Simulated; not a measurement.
**Size and volume across substitutions in Cu**

These are results of DFT PBEsol, scalar-relativistic, plane waves, PAW, not measurements. Settings: 420 eV cutoff, 18×18×10 k-mesh, Gaussian smearing of 0.10 eV, no spin polarisation.

Starting point, cell and atoms relaxed:

```
CELL_PARAMETERS angstrom
2.52059 0.00000 0.00000
-1.26030 2.18290 0.00000
0.00000 0.00000 4.11652
ATOMIC_POSITIONS crystal
Cu 0.33333 0.66667 0.25000
Cu 0.66667 0.33333 0.75000
```

The Cu site (2 of 2 atoms in the primitive cell) was filled with other elements, and cell and atoms were relaxed; all kept the space group, which the relaxation cannot lower (axis ratios that it leaves free still change). L is the cube root of the primitive cell's volume, r the tabulated covalent radius (Cordero; sp³ for C, low spin for Mn, Fe and Co). The settings named are the parent's; mesh and smearing follow each cell, and collinear spin was used with Co only.

```csv
element,r (Å),V (Å³/atom),L (Å),gap (eV),ΔH_f (eV/atom)
Co,1.26,10.37,2.747,metal,-0.001
Cu,1.32,11.32,2.829,metal,0.011
Cd,1.44,21.05,3.479,metal,-0.004
Ca,1.76,40.74,4.335,metal,0.004
Sr,1.95,52.39,4.714,metal,0.005
K,2.03,71.34,5.225,metal,-0.001
```

Energies of formation count from the elements' standard states in the same functional (gases as molecules, bromine and mercury as crystals, carbon as graphite, phosphorus as black phosphorus), at zero temperature and without zero-point motion.

Question: Estimate the volume per atom with Ag (r = 1.45 Å) from a straight line of L against r. How good is the estimate?

Answer: Least squares gives L = -1.111 + 3.074 r (Å), with an rms miss of 0.115 Å, so L = 3.345 Å and V = L³/2 = 18.72 Å³/atom. The calculation gives 16.69 Å³/atom: the estimate is off by +12.1 % (0.125 Å in L), more than the line's rms miss. One radius scale is a crude guide here: covalent radii are averages over molecular and coordination compounds and ignore charge transfer, moments and the kind of bonding, which can differ among these elements. Ag shares its group with Cu, so it has as many valence electrons, though the shells beneath differ.

Question: And its gap and formation energy?

Answer: Ag is a metal, with ΔH_f = 0.010 eV/atom, within the range of this series. A positive value puts it above the separated elements.

Cost: 14 of the runs behind this took 0.71 to 43 s of wall time each (median 16 s), on 1 to 4 threads of Intel Xeon Platinum 8259CL (Skylake/Cascade Lake) or Intel Xeon Platinum 8488C (Sapphire Rapids), where recorded. Launch command of the longest: `dft run input.yaml --threads 1 --pin off --max-ram 2560MiB --backend cpu --events-out ev --progress --plain --runs-dir out`. Some hosts were shared, so the times are rough. The program was a development build.
